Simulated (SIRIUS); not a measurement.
## SnS under changes of volume

One of the cells (24.877 Å³/atom); the others are scaled copies at fixed shape and fractional positions:

```
Sn S
1.0
     0.00000    2.91921    2.91921
     2.91921    0.00000    2.91921
     2.91921    2.91921    0.00000
Sn S
1 1
Direct
  0.50000 0.50000 0.50000
  0.00000 0.00000 0.00000
```

Measurements of this composition are mostly on another form, of space group No. 62.

- Program: SIRIUS 7.12.0
- Functional: PBEsol
- Potentials or basis: PseudoDojo 0.4.1 PBEsol standard (scalar relativistic)
- Cutoff: 983 eV
- Density cutoff: 3932 eV
- k mesh: 8 × 8 × 8
- Occupations: fermi-dirac, width 0.05 eV
- Spin: no spin polarisation

```tsv
volume (Å³/atom)	energy over the lowest point (meV/atom)	pressure (GPa)	gap on the mesh (eV)
22.926	4.21	2.1	0.73
23.413	0.07	0.7	0.71
23.901	0.00	-0.6	0.68
24.877	10.50	-2.8	0.62
25.365	?	?	?
25.852	32.95	-4.5	0.44
```

Q: What does the run at 25.365 Å³/atom give?

A: Energy over the lowest point 20.38 meV/atom; pressure -3.7 GPa; gap on the mesh 0.53 eV.

Worked out: A Birch-Murnaghan fit of order 3 (a polynomial in V^(-2/3)) to the other rows has its minimum at 23.66 Å³/atom with B0 = V·E''(V) = 61 GPa and B' = 4.0. It gives 20.39 meV/atom at 25.365 Å³/atom, against the run's 20.38, and -dE/dV = -3.7 GPa, against -3.7. A parabola through the other rows of the gap, of slope -4 eV per unit of ln V there, gives 0.53 eV, against the run's 0.53.

Energies are extrapolated to zero smearing.

Caveats: spin-orbit coupling is left out, which moves the levels of the heavy elements.

A mesh can miss the band edges.

Timing: 6 timed runs behind this (PBEsol single point; inputs of 2 atoms) took 24 to 28 s of wall time each (median 25 s), on one thread of Intel Xeon 6975P-C (Granite Rapids). The hosts were shared, so the times are rough.
